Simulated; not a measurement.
# Pb (P6_3/mmc): a series of runs, part 2 of 2

Earlier steps stand in the parts before.

### 4 Single point, LDA, 29.06 Å³/atom (volume scaled by 0.94)

input.yaml reads:

```yaml
crystal:
  lattice:
    - [3.452420115, 0.0, 0.0]
    - [-1.7262100576, 2.9898835242, 0.0]
    - [0.0, 0.0, 11.2605791934]
  atoms:
    - { symbol: Pb, position: [0.6666666667, 0.3333333333, 0.75] }
    - { symbol: Pb, position: [0.0, 0.0, 0.5] }
    - { symbol: Pb, position: [0.3333333333, 0.6666666667, 0.25] }
    - { symbol: Pb, position: [0.0, 0.0, 0.0] }
hamiltonian:
  xc: lda
  pseudopotentials: { kind: paw }
kpoints:
  mp_grid: { grid: [9, 9, 3] }
scf:
  occupations: { method: fermi_dirac, width: 0.05 }
output:
  forces: true
  stress: true
  eigenvalues: true
```

Potentials or basis: built-in PAW.

Run with:

```console
$ dft run input.yaml --threads 2 --pin off --max-ram 5632MiB --backend cpu --events-out ev --progress --plain --runs-dir out
```

What it wrote:

```text
Warning: RAYON_NUM_THREADS=2 ignored (pool sized by the plan → 2); use --threads N
Engine: dft, x86_64-unknown-linux-gnu
Pseudopotentials: kind: paw
Pseudopotential: Pb, paw, valence charge 14, recommended cutoff 420 eV (normal), Pb.paw
Functional definition: SPW92
  exchange = slater_x
  correlation = pw_c
Crystal: 4 atoms, lattice volume = 116.235 Å³
Basis set: ecut = 420 eV, 2269 PW (Γ)
Bands: 34, of which v1, the nominal top of the filled ones, is band 28 counted from 1 (27 counted from 0)
Symmetry: 24 space group operations
Space group: P63/mmc (ITA 194), of the structure as read, at distance tolerance 4.9e-5 Å
k-points: 24 of 243
Non-local potential: Pb, projectors of the file, l = 0: 2, l = 1: 2, l = 2: 2, l = 3: 2
PAW form: soft (Blöchl's): semilocal exchange-correlation on the pseudo side does not see the compensation charge
PAW frozen core: Pb, regenerated for the run's functional, and the local potential with it (the file was generated under x = pbe(κ = 0.804, μ = 0.2195149727645171), c = pbe(β = 0.06672455060314922))
[... 26 lines left out ...]
  E_xc         = -878.553069
  E_vxc        = -536.666524  (∫ρ·V_xc dr)
  E_paw        = -40410.036241  (= ΣΔE_a)
  E_vpaw       = -1346.358153  (= ΣTr[D̂ρ^β])
  E_aug_tail   = 0.000173  (compensation charges beyond the density's cutoff)
  E_ewald      = -5302.847181
  E_core_change = -0.310854  (= ΣΔE_core)
  E_smearing   = -0.008228  (= −TS)
  E_closure    = -0.000000  (closes the sum)
  Σ components = -46409.451208   (vs F -46409.451208, Δ=0.00e0)
--- Forces (eV/Å), atoms counted from 1 ---
  atom   1  Pb    -0.00000000    -0.00000000     0.00000000
  atom   2  Pb     0.00000000    -0.00000000     0.00000000
  atom   3  Pb     0.00000000     0.00000000     0.00000000
  atom   4  Pb     0.00000000     0.00000000     0.00000000
  max |Σ_I F_I| component: 4.63e-17 eV/Å
--- Stress (GPa, compression-positive) ---
       -0.438738      -0.000000       0.000000
       -0.000000      -0.438738       0.000000
        0.000000       0.000000       0.169653
  P = ⅓ Tr σ = -0.2359 GPa (-2.359 kbar)
--- Band table (eV; the first three rows and the last of 24) ---
  k-point 0: bands = ["-5.8271", "-5.8110", "-5.7835", "-5.7835", "-5.7662", "-5.7654", "-5.7596", "-5.7596", "-5.7505", "-5.7505", "-5.6980", "-5.6980", "-5.6273", "-5.6273", "-5.5977", "-5.5977", "-5.5254", "-5.5254", "-5.4651", "-5.4651", "-0.8503", "0.3857", "0.4293", "3.0152", "6.8309", "12.0490", "12.0557", "16.9618", "16.9618", "17.7993", "17.7993", "17.8654", "17.8654", "18.8671"]
  k-point 1: bands = ["-5.8234", "-5.8154", "-5.7785", "-5.7785", "-5.7671", "-5.7671", "-5.7657", "-5.7652", "-5.7384", "-5.7384", "-5.7130", "-5.7130", "-5.6202", "-5.6202", "-5.6061", "-5.6061", "-5.5065", "-5.5065", "-5.4773", "-5.4773", "-0.7106", "-0.2904", "1.3521", "2.4098", "7.7310", "9.6668", "14.6992", "17.0711", "17.0711", "17.3800", "17.3800", "17.3871", "18.3247", "18.3247"]
  k-point 2: bands = ["-5.8176", "-5.8136", "-5.7803", "-5.7757", "-5.7694", "-5.7527", "-5.7474", "-5.7332", "-5.7293", "-5.7278", "-5.6910", "-5.6660", "-5.6527", "-5.6370", "-5.5915", "-5.5890", "-5.5385", "-5.5281", "-5.4901", "-5.4619", "-0.6300", "0.6023", "0.6459", "3.1786", "7.0914", "12.1585", "12.1586", "14.8568", "15.9154", "15.9975", "16.1325", "17.2544", "17.3022", "17.4063"]
  k-point 23: bands = ["-5.8458", "-5.8458", "-5.8077", "-5.7665", "-5.7192", "-5.7192", "-5.6721", "-5.6507", "-5.6507", "-5.6489", "-5.6294", "-5.6294", "-5.5706", "-5.5706", "-5.5511", "-5.5511", "-5.4904", "-5.4714", "-5.4689", "-5.4689", "3.9618", "3.9902", "3.9902", "4.1005", "8.4953", "8.4953", "8.9426", "9.7648", "9.7648", "9.8534", "10.8140", "10.8140", "13.4576", "14.3107"]
```

It took 4.9 s on 2 threads of Intel Xeon at 2.50GHz (Skylake/Cascade Lake), shared host; peak memory 0.41 GiB.

What came out:

```
Free energy            : -46409.4512 eV
Pressure               : -0.2 GPa
Band gap on the k mesh : none (metal or under the smearing width)
```

Caveat: the PAW data sets come from PBE, with cores solved anew for the run's functional, which leaves a small shift of forces and pressure.

### 5 Single point, LDA, 29.68 Å³/atom (volume scaled by 0.96)

Changes to input.yaml since step 4:

```diff
@@ -2,5 +2,5 @@
   lattice:
-    - [3.452420115, 0.0, 0.0]
-    - [-1.7262100576, 2.9898835242, 0.0]
-    - [0.0, 0.0, 11.2605791934]
+    - [3.4767337338, 0.0, 0.0]
+    - [-1.7383668669, 3.0109397357, 0.0]
+    - [0.0, 0.0, 11.3398816597]
   atoms:
```

Run with:

```console
$ dft run input.yaml --threads 2 --pin off --max-ram 5632MiB --backend cpu --events-out ev --progress --plain --runs-dir out
```

Wall time 5.4 s (2 threads of Intel Xeon at 2.50GHz (Skylake/Cascade Lake), shared host); peak memory 0.41 GiB.

The run converged. Its results:

- Free energy: -46409.4394 eV
- Pressure: -1.3 GPa
- Band gap on the k mesh: none (metal or under the smearing width)

Caveat: the PAW data sets come from PBE, with cores solved anew for the run's functional, which leaves a small shift of forces and pressure.

### 6 Single point, LDA, 30.30 Å³/atom (volume scaled by 0.98)

Changes to input.yaml since step 5:

```diff
@@ -2,5 +2,5 @@
   lattice:
-    - [3.4767337338, 0.0, 0.0]
-    - [-1.7383668669, 3.0109397357, 0.0]
-    - [0.0, 0.0, 11.3398816597]
+    - [3.5007119655, 0.0, 0.0]
+    - [-1.7503559828, 3.0317054935, 0.0]
+    - [0.0, 0.0, 11.4180902115]
   atoms:
```

Potentials or basis: built-in PAW.

Run with:

```console
$ dft run input.yaml --threads 2 --pin off --max-ram 5632MiB --backend cpu --events-out ev --progress --plain --runs-dir out
```

Run time: 5.6 s. Hardware: 2 threads of Intel Xeon at 2.50GHz (Skylake/Cascade Lake), shared host; peak memory 0.41 GiB.

The run converged. Its results:

```
Free energy            : -46409.4124 eV
Pressure               : -2.2 GPa
Band gap on the k mesh : none (metal or under the smearing width)
```

Caveat: the PAW data sets come from PBE, with cores solved anew for the run's functional, which leaves a small shift of forces and pressure.

### 7 Single point, LDA, 30.91 Å³/atom

Changes to input.yaml since step 6:

```diff
@@ -2,5 +2,5 @@
   lattice:
-    - [3.5007119655, 0.0, 0.0]
-    - [-1.7503559828, 3.0317054935, 0.0]
-    - [0.0, 0.0, 11.4180902115]
+    - [3.5243661423, 0.0, 0.0]
+    - [-1.7621830712, 3.0521906115, 0.0]
+    - [0.0, 0.0, 11.49524181]
   atoms:
```

Run with:

```console
$ dft run input.yaml --threads 2 --pin off --max-ram 5632MiB --backend cpu --events-out ev --progress --plain --runs-dir out
```

Wall time 5.9 s (2 threads of Intel Xeon at 2.50GHz (Skylake/Cascade Lake), shared host); peak memory 0.41 GiB.

The run converged. Its results:

| Property | Result |
| --- | --- |
| Free energy | -46409.3720 eV |
| Pressure | -3.0 GPa |
| Band gap on the k mesh | none (metal or under the smearing width) |

Caveat: the PAW data sets come from PBE, with cores solved anew for the run's functional, which leaves a small shift of forces and pressure.

### 8 Single point, LDA, 31.53 Å³/atom (volume scaled by 1.02)

Changes to input.yaml since step 7:

```diff
@@ -2,5 +2,5 @@
   lattice:
-    - [3.5243661423, 0.0, 0.0]
-    - [-1.7621830712, 3.0521906115, 0.0]
-    - [0.0, 0.0, 11.49524181]
+    - [3.5477069956, 0.0, 0.0]
+    - [-1.7738534979, 3.0724043834, 0.0]
+    - [0.0, 0.0, 11.5713714578]
   atoms:
```

Run with:

```console
$ dft run input.yaml --threads 2 --pin off --max-ram 5632MiB --backend cpu --events-out ev --progress --plain --runs-dir out
```

It took 5.9 s on 2 threads of Intel Xeon at 2.50GHz (Skylake/Cascade Lake), shared host; peak memory 0.42 GiB.

It converged, with:

```yaml
Free_energy: -46409.3198 eV
Pressure: -3.7 GPa
Band_gap_on_the_k_mesh: none (metal or under the smearing width)
```

Caveat: the PAW data sets come from PBE, with cores solved anew for the run's functional, which leaves a small shift of forces and pressure.

### 9 Single point, LDA, 32.15 Å³/atom (volume scaled by 1.04)

Changes to input.yaml since step 8:

```diff
@@ -2,5 +2,5 @@
   lattice:
-    - [3.5477069956, 0.0, 0.0]
-    - [-1.7738534979, 3.0724043834, 0.0]
-    - [0.0, 0.0, 11.5713714578]
+    - [3.5707446996, 0.0, 0.0]
+    - [-1.7853723498, 3.0923556203, 0.0]
+    - [0.0, 0.0, 11.646512339]
   atoms:
@@ -21 +21,5 @@
   eigenvalues: true
+  write_density: true
+  write_potential: true
+  elf: true
+  volumetric_format: npy
```

Potentials or basis: built-in PAW.

Run with:

```console
$ dft run input.yaml --threads 2 --pin off --max-ram 5632MiB --backend cpu --events-out ev --progress --plain --runs-dir out
```

Wall time 7.6 s (2 threads of Intel Xeon at 2.50GHz (Skylake/Cascade Lake), shared host); peak memory 0.43 GiB.

The run converged. Its results:

| Property | Result |
| --- | --- |
| Free energy | -46409.2571 eV |
| Pressure | -4.4 GPa |
| Band gap on the k mesh | none (metal or under the smearing width) |

Caveat: the PAW data sets come from PBE, with cores solved anew for the run's functional, which leaves a small shift of forces and pressure.

### 10 Single point, LDA, 32.77 Å³/atom (volume scaled by 1.06)

Changes to input.yaml since step 9:

```diff
@@ -2,5 +2,5 @@
   lattice:
-    - [3.5707446996, 0.0, 0.0]
-    - [-1.7853723498, 3.0923556203, 0.0]
-    - [0.0, 0.0, 11.646512339]
+    - [3.5934889096, 0.0, 0.0]
+    - [-1.7967444549, 3.112052684, 0.0]
+    - [0.0, 0.0, 11.7206959463]
   atoms:
@@ -21,5 +21 @@
   eigenvalues: true
-  write_density: true
-  write_potential: true
-  elf: true
-  volumetric_format: npy
```

Run with:

```console
$ dft run input.yaml --threads 2 --pin off --max-ram 5632MiB --backend cpu --events-out ev --progress --plain --runs-dir out
```

It took 6.2 s on 2 threads of Intel Xeon at 2.50GHz (Skylake/Cascade Lake), shared host; peak memory 0.42 GiB.

It converged, with:

```yaml
Free_energy: -46409.1851 eV
Pressure: -4.9 GPa
Band_gap_on_the_k_mesh: none (metal or under the smearing width)
```

Caveat: the PAW data sets come from PBE, with cores solved anew for the run's functional, which leaves a small shift of forces and pressure.

### 11 Equation of state, LDA

This step only gathers the single runs of the series.

Results:

| Quantity | Value |
| --- | --- |
| Equilibrium volume | 28.93 Å³/atom (rough: see the caveat) |
| Bulk modulus at fixed shape and positions | 53 GPa (rough) |

Energy against volume, from the lowest point:
| volume (Å³/atom) | energy (meV/atom) |
| --- | --- |
| 29.059 | 0.00 |
| 29.677 | 2.96 |
| 30.295 | 9.71 |
| 30.914 | 19.80 |
| 31.532 | 32.85 |
| 32.150 | 48.53 |
| 32.769 | 66.53 |

Caveat: the minimum lies near or beyond the end of the volumes run; the cell was scaled at fixed shape and fractional positions, which overstates the stiffness of a crystal with free parameters, most of all of layers and chains.

### 12 Summary

```tsv
task	level	k mesh	atoms under strain	gap on the mesh (eV)
phonons	PBEsol	8 × 8 × 2	-	none
elastic constants	PBEsol	8 × 8 × 2	clamped	none
equation of state	LDA	9 × 9 × 3	-	-
```

Alike in all rows: potentials or basis built-in PAW; no spin polarisation; cell as given; cutoff (eV) 420; smearing fermi-dirac 0.05 eV.

Caveats: the PAW data sets come from PBE, with cores solved anew for the run's functional, which leaves a small shift of forces and pressure (some runs); the elastic tensor has a negative eigenvalue, so either the cell is unstable as it stands or the mesh is too thin (some runs); the minimum lies near or beyond the end of the volumes run (some runs); the cell was scaled at fixed shape and fractional positions, which overstates the stiffness of a crystal with free parameters, most of all of layers and chains (some runs).

Absolute energies hang on the potentials; compare differences alone.
